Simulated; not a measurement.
HfSiSe

```yaml
crystal:
  lattice:
    - [3.63000, 0.00000, 0.00000]
    - [0.00000, 3.63000, 0.00000]
    - [0.00000, 0.00000, 8.32000]
  atoms:
    - { symbol: Hf, position: [0.00000, 0.50000, 0.25900] }
    - { symbol: Hf, position: [0.50000, 0.00000, 0.74100] }
    - { symbol: Si, position: [0.00000, 0.00000, 0.00000] }
    - { symbol: Si, position: [0.50000, 0.50000, 0.00000] }
    - { symbol: Se, position: [0.00000, 0.50000, 0.61500] }
    - { symbol: Se, position: [0.50000, 0.00000, 0.38500] }
```

Atom numbers follow the list: Hf1, Hf2, Si3, Si4, Se5, Se6.

The cell is COD entry 1538433, as deposited and not checked against the literature; nothing was relaxed.

Spin–orbit coupling is left out, though it moves levels of the heavy atoms by tenths of an eV or more.

Levels of theory: DFT, PBE, all-electron LAPW, scalar-relativistic; DFT, PBE, PAW with the program's default frozen-core files, scalar-relativistic.

For LAPW: a Γ-centred 7×7×3 k mesh, Fermi–Dirac smearing of 0.03 eV, basis error target 0.5 meV/atom, no spin polarisation. PAW takes a cutoff of 420 eV at this cell. The runs share mesh, smearing and spin set-up. Values come from LAPW unless marked.

| Property | Result |
| --- | --- |
| Largest force | 0.0145 Ry/bohr on Hf1 |
| Volume per atom | 123.3 bohr³ |

Problem. Band gap: what does the calculation give?

Solution. None at this level of theory (metallic, semimetallic, or a small gap that the functional closes).

Problem. Predict this quantity. Pressure at this cell.

Solution. -0.87 GPa.

Problem. Give the computed value. Löwdin charges (with 0.27 e of the cell spilling out of the atomic basis, so their sizes and signs hang on that basis).

Solution. Hf1 0.38, Si3 -0.10, Se5 -0.15 e.

Problem. Predict this quantity. Stress xx, yy, zz (compression positive).

Solution. -0.46, -0.46, -1.69 GPa.

Problem. Bader charges (from the PAW run): what does the calculation give?

Solution. Hf1 +1.65, Si3 -0.62, Se5 -1.03 e.

Problem. Give the computed value. Density of states at the Fermi level (0.2 eV bin).

Solution. 0.25 states/eV per cell.

Run times: of two timed runs behind this (inputs of 6 atoms), the shorter needed 48 s of wall time and the longer 2.5 min, on 2 threads (processor not recorded). The program was a development build.
